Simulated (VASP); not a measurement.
# Molecular dynamics at constant energy: electronic threshold far too loose

Each of these inputs has this fault, where another one for the same material works. The last column compares the two results.

| Material | Functional | What happens |
|---|---|---|
| CaSe, Fm-3m (no. 225) | PBEsol | spread of the conserved energy 3.1 in place of 0.0 meV/atom |
| KBr, Fm-3m (no. 225) | LDA | spread of the conserved energy 0.87 in place of 0.04 meV/atom |
| Al₂Au, Fm-3m (no. 225) | PBE | spread of the conserved energy 0.78 in place of 0.25 meV/atom |
| YN, Fm-3m (no. 225) | PBE | spread of the conserved energy 2.0 in place of 0.1 meV/atom |
| PtS₂, P-3m1 (no. 164) | PBEsol | spread of the conserved energy 2.2 in place of 0.3 meV/atom |
| AlN, F-43m (no. 216) | LDA | spread of the conserved energy 2.85 in place of 0.22 meV/atom |
| GaP, F-43m (no. 216) | PBE | spread of the conserved energy 2.08 in place of 0.35 meV/atom |

The input for CaSe that works:

INCAR:
```
GGA = PS ; PREC = Normal
ENCUT = 210 ; EDIFF = 1E-5
NELMIN = 4 ; NELM = 60
ALGO = Normal ; LREAL = Auto
LASPH = True ; ISMEAR = 0
SIGMA = 0.05 ; ISYM = 0
LWAVE = False ; LCHARG = False
IBRION = 0 ; NSW = 40
POTIM = 2.0 ; TEBEG = 600
MDALGO = 1 ; ANDERSEN_PROB = 0.0
ISIF = 2 ; RANDOM_SEED = 693300 0 0
KPAR = 4
```

KPOINTS:
```
Automatic mesh
0
Monkhorst-Pack
  2 2 2
  0 0 0
```

POSCAR:
```
CaSe
1.0
    5.9120000000      0.0000000000      0.0000000000
    0.0000000000      5.9120000000      0.0000000000
    0.0000000000      0.0000000000      5.9120000000
Se Ca
4 4
Direct
    0.5000000000      0.0000000000      0.0000000000
    0.5000000000      0.5000000000      0.5000000000
    0.0000000000      0.0000000000      0.5000000000
    0.0000000000      0.5000000000      0.0000000000
    0.0000000000      0.0000000000      0.0000000000
    0.0000000000      0.5000000000      0.5000000000
    0.5000000000      0.0000000000      0.5000000000
    0.5000000000      0.5000000000      0.0000000000
```

Commands:
```
cat potpaw_PBE.64/Se/POTCAR potpaw_PBE.64/Ca_pv/POTCAR > POTCAR
mpirun -np 4 vasp_std > vasp.out
```

Changes against the working input:
```
- EDIFF = 1e-05
- NELMIN = 4
+ EDIFF = 0.1
```

The working inputs serve as the yardstick here. Their own meshes and cutoffs needn't be converged.

Timing: 21 timed runs behind this (inputs of 8 to 24 atoms) took 14 s to 3.2 h of wall time each (median 98 s), on 4 MPI ranks of various AMD EPYC and Intel Xeon processors. Of these: PBEsol relaxation (2 runs, 8 to 18 atoms), 16 to 43 min each; PBE relaxation (3 runs, 8 to 24 atoms), 17 to 68 min each; LDA relaxation (2 runs, 8 to 16 atoms), 11 min to 3.2 h each. Each time covers all that its run computed. The hosts were shared with other jobs, which can slow a run.
